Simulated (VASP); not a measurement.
Crystal: GaP.

```
Ga P
1.0
     3.88111    0.00000    0.00000
    -1.94056    3.36114    0.00000
     0.00000    0.00000    6.39368
Ga P
2 2
Direct
  0.66667 0.33333 0.49995
  0.33333 0.66667 0.99995
  0.66667 0.33333 0.87405
  0.33333 0.66667 0.37405
```

Measurements of this composition are mostly on another form, of space group No. 216.

| Item | Value |
| --- | --- |
| Program | VASP 6.6.1 |
| Task | relaxation of cell and atoms |
| Functional | LDA |
| Potentials or basis | VASP PAW LDA potentials, release 64 (Ga_d, P) |
| Cutoff | 600 eV |
| k mesh | 9 × 9 × 4 |
| Occupations | gaussian, width 0.02 eV |
| Spin | no spin polarisation |

At the start: pressure -5.0 GPa; volume 20.85 Å³/atom.

How do energy, volume and symmetry change on relaxing?

Over 9 steps the energy falls by 20.1 meV/atom and the volume is 19.60 Å³/atom (-6.0 %); space group P6_3mc (No. 186, to 0.05 Å).

The path:
```
step  energy change (eV)  largest force (eV/Å)  pressure (GPa)  volume (Å³)
   1              0.0000                0.0096           -4.97        83.41
   2             -0.0553                0.0368            3.20        75.83
   3             -0.0802                0.0183           -0.02        78.44
   4             -0.0802                0.0192            0.06        78.34
   5             -0.0803                0.0031           -0.10        78.42
   6             -0.0803                0.0070           -0.04        78.41
   7             -0.0803                0.0036           -0.02        78.41
   8             -0.0803                0.0028           -0.03        78.42
   9             -0.0803                0.0028            0.01        78.40
```

Final structure:
```
Ga P
1.0
     3.80052    0.00000    0.00000
    -1.90026    3.29134    0.00000
     0.00000    0.00000    6.26745
Ga P
2 2
Direct
  0.66667 0.33333 0.50009
  0.33333 0.66667 0.00009
  0.66667 0.33333 0.87391
  0.33333 0.66667 0.37391
```

Caveat: an odd mesh through Γ misses points on the zone boundary, where band edges often lie.

Time and hardware: the LDA cell relaxation behind this (4 atoms in its input) needed 4.1 min on one MPI rank of Intel Xeon Platinum 8259CL (Skylake/Cascade Lake). The command was `mpirun -np 1 vasp_std > vasp.out`. The host was shared with other jobs, which can slow a run.
